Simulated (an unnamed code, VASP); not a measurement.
## LiBr: VASP beside the unnamed code

The input INCAR:

```
SYSTEM = LiBr
  ALGO = Fast
  EDIFF = 1E-6
  ENCUT = 520
  GGA = PS
  ISIF = 2
  ISMEAR = 0
  LASPH = .TRUE.
  LCHARG = .FALSE.
  LREAL = .FALSE.
  LWAVE = .FALSE.
  NBANDS = 18
  NELM = 100
  PREC = Accurate
  SIGMA = 0.05
```

KPOINTS

```
k-points
0
G
  9 9 4
  0 0 0
```

File POSCAR:

```
LiBr
1.0
    4.4595408241      0.0000000000      0.0000000000
   -2.2297704120      3.8620756429      0.0000000000
    0.0000000000      0.0000000000      5.7681037506
Li Br
2 2
Direct
    0.6666666667      0.3333333333      0.8768752400
    0.3333333333      0.6666666667      0.3768752400
    0.6666666667      0.3333333333      0.4981227600
    0.3333333333      0.6666666667      0.9981227600
```

Input for the unnamed code:

```yaml
crystal:
  lattice:
    - [4.4595408241, 0.0, 0.0]
    - [-2.229770412, 3.8620756429, 0.0]
    - [0.0, 0.0, 5.7681037506]
  atoms:
    - { symbol: Li, position: [0.6666666667, 0.3333333333, 0.87687524] }
    - { symbol: Li, position: [0.3333333333, 0.6666666667, 0.37687524] }
    - { symbol: Br, position: [0.6666666667, 0.3333333333, 0.49812276] }
    - { symbol: Br, position: [0.3333333333, 0.6666666667, 0.99812276] }
basis:
  ecutwfc: 420
kpoints:
  mp_grid: { grid: [9, 9, 4] }
hamiltonian:
  xc: pbesol
scf:
  occupations: { method: gaussian, width: 0.05 }
output:
  forces: true
  stress: true
  eigenvalues: true
```

Alike in both runs: task single point; functional PBEsol; k mesh 9 × 9 × 4; occupations gaussian, width 0.05 eV; no spin polarisation.

|  | VASP | unnamed code |
| --- | --- | --- |
| version | VASP 6.6.1 | unnamed code |
| potentials or method | VASP PAW PBE potentials, release 64 (Li_sv, Br) | scalar-relativistic, plane waves, PAW |
| plane-wave cutoff (eV) | 520 | 420 |
| valence electrons in the cell | 20 | 20 |

|  | VASP | unnamed code | unnamed code less VASP |
| --- | --- | --- | --- |
| gap on the k mesh at the Fermi level (eV) | 4.66 | 4.66 | 0.000 |
| least direct gap on the mesh (eV) | 4.66 | 4.66 | 0.000 |
| rms of the force components (eV/Å) | 0.733 | 0.714 | -0.0194 |

Atom by atom the forces differ by 0.019 eV/Å (rms over components).

Caveats: the PAW data sets were made with another functional, which shifts forces and pressure a little (VASP); an odd mesh through Γ misses points on the zone boundary, where band edges often lie. As with any semilocal functional, this PBEsol gap is likely too small.
